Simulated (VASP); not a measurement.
The system is MgCd3.

```xyz
8
Lattice="6.2335 0.0000 0.0000 -3.1168 5.3984 0.0000 0.0000 0.0000 5.0449" Properties=species:S:1:pos:R:3 pbc="T T T"
Cd    1.5553    4.4968    3.7837
Cd    4.6720    0.9015    1.2612
Cd    0.0000    1.8031    3.7837
Cd    1.5615    0.9015    1.2612
Cd   -1.5553    4.4968    3.7837
Cd    3.1168    3.5953    1.2612
Mg    3.1168    1.7995    3.7837
Mg    0.0000    3.5989    1.2612
```

```yaml
Program: VASP 6.6.1
Task: single point
Functional: PBE
Potentials_or_basis: VASP PAW PBE potentials, release 64 (Cd, Mg)
Cutoff: 520 eV
k_mesh: 5 × 5 × 5
Occupations: fermi-dirac, width 0.05 eV
Spin: no spin polarisation
```

On this cell: pressure 1.7 GPa; largest force 0.036 eV/Å; band gap on the k mesh none (metal or under the smearing width).

The same run follows on a disturbed copy (atoms moved at random, drawn with an rms of 0.05 Å):

```
Cd Mg
1.0
     6.23350    0.00000    0.00000
    -3.11675    5.39837    0.00000
     0.00000    0.00000    5.04490
Cd Mg
6 2
Direct
  0.67344 0.82855 0.75573
  0.83903 0.16925 0.24668
  0.16479 0.33042 0.74106
  0.32496 0.17004 0.24988
  0.16582 0.82984 0.75401
  0.82639 0.66651 0.25677
  0.66220 0.32750 0.74972
  0.33806 0.66637 0.26040
```

**Question.** What does the disturbed cell give?

**Answer.** The energy (extrapolated to zero smearing) moves by +4.8 meV/atom; pressure 1.9 GPa; largest force 0.321 eV/Å; band gap on the k mesh none (metal or under the smearing width).

Forces in eV/Å, atoms in the order of the input:
```
Cd  -0.228  0.017  0.012
Cd  -0.263  0.038 -0.005
Cd  -0.023  0.120  0.168
Cd   0.300 -0.098 -0.057
Cd   0.131 -0.042  0.043
Cd   0.189 -0.134 -0.051
Mg   0.042 -0.027  0.020
Mg  -0.148  0.125 -0.129
```

Stress tensor (GPa, compression positive):
```
 1.16  0.05  0.00
 0.05  0.96 -0.07
 0.00 -0.07  3.52
```

Run times: of two timed runs behind this (PBE single point; inputs of 8 atoms), the shorter took 78 s of wall time and the longer 4.6 min, on one MPI rank of Intel Xeon Platinum 8375C (Ice Lake). Launch command: `mpirun -np 1 vasp_std > vasp.out`. The hosts were shared, so the times are rough.
